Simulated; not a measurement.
Start of a relaxation, BCl2 put at a top Al site (Al₂Cu, I4/mcm (No. 140), (1 1 0) face):

```yaml
crystal:
  lattice:
    - [4.81038, 0.00000, 0.00000]
    - [-2.40519, 4.21748, 0.00000]
    - [0.00000, 0.00000, 25.63606]
  atoms:
    - { symbol: Al, position: [0.75000, 0.50000, 0.33156] }
    - { symbol: Cu, position: [0.75000, 0.00000, 0.36177] }
    - { symbol: Cu, position: [0.25000, 0.00000, 0.36177] }
    - { symbol: Al, position: [0.25000, 0.50000, 0.39197] }
    - { symbol: Al, position: [0.90852, 0.81703, 0.44394] }
    - { symbol: Al, position: [0.59148, 0.18297, 0.44394] }
    - { symbol: Al, position: [0.25000, 0.50000, 0.49829] }
    - { symbol: Cu, position: [0.25000, 0.00000, 0.52709] }
    - { symbol: Cu, position: [0.75000, 0.00000, 0.52709] }
    - { symbol: Al, position: [0.75000, 0.50000, 0.54906] }
    - { symbol: B, position: [0.75000, 0.50000, 0.62942] }
    - { symbol: Cl, position: [0.56193, 0.14287, 0.66335] }
    - { symbol: Cl, position: [0.93807, 0.85713, 0.66335] }
```

The calculation used DFT PBE+D3(BJ), scalar-relativistic, plane waves, PAW. Plane waves to 420 eV, a k mesh through Γ of 7×7×1 on the computed 13-atom cell and Gaussian smearing (0.10 eV); no spin polarisation. The cell repeats along c with a dipole correction in the vacuum.

Atoms 1, 2, 3, 4 (counted from 1) are held. The cell is fixed. Force threshold 0.03 eV/Å.

```csv
step,E − E_final (eV),largest force (eV/Å)
1,0.262,1.319
2,0.041,0.566
3,0.008,0.227
4,0.010,0.445
5,0.001,0.029
6,0.000,0.015
```

Q: What is the final structure?

A:
```yaml
crystal:
  lattice:
    - [4.81038, 0.00000, 0.00000]
    - [-2.40519, 4.21748, 0.00000]
    - [0.00000, 0.00000, 25.63606]
  atoms:
    - { symbol: Al, position: [0.75000, 0.50000, 0.33156] }
    - { symbol: Cu, position: [0.75000, 0.00000, 0.36177] }
    - { symbol: Cu, position: [0.25000, 0.00000, 0.36177] }
    - { symbol: Al, position: [0.25000, 0.50000, 0.39197] }
    - { symbol: Al, position: [0.90838, 0.81676, 0.44302] }
    - { symbol: Al, position: [0.59162, 0.18324, 0.44302] }
    - { symbol: Al, position: [0.25000, 0.50000, 0.49997] }
    - { symbol: Cu, position: [0.25000, 0.00000, 0.52436] }
    - { symbol: Cu, position: [0.75000, 0.00000, 0.52436] }
    - { symbol: Al, position: [0.75000, 0.50000, 0.55578] }
    - { symbol: B, position: [0.75000, 0.50000, 0.63936] }
    - { symbol: Cl, position: [0.58130, 0.16241, 0.67678] }
    - { symbol: Cl, position: [0.91870, 0.83759, 0.67678] }
```

The end is the local minimum or symmetric point that this start leads to. The slab is only 5.8 Å thick, so the energy isn't converged with thickness.

Spin polarisation was left out, and a magnetic state may lie lower.

Cost: 1 run of about 9.9 core-minutes, on Intel Xeon Platinum 8259CL (Skylake/Cascade Lake) (shared hosts).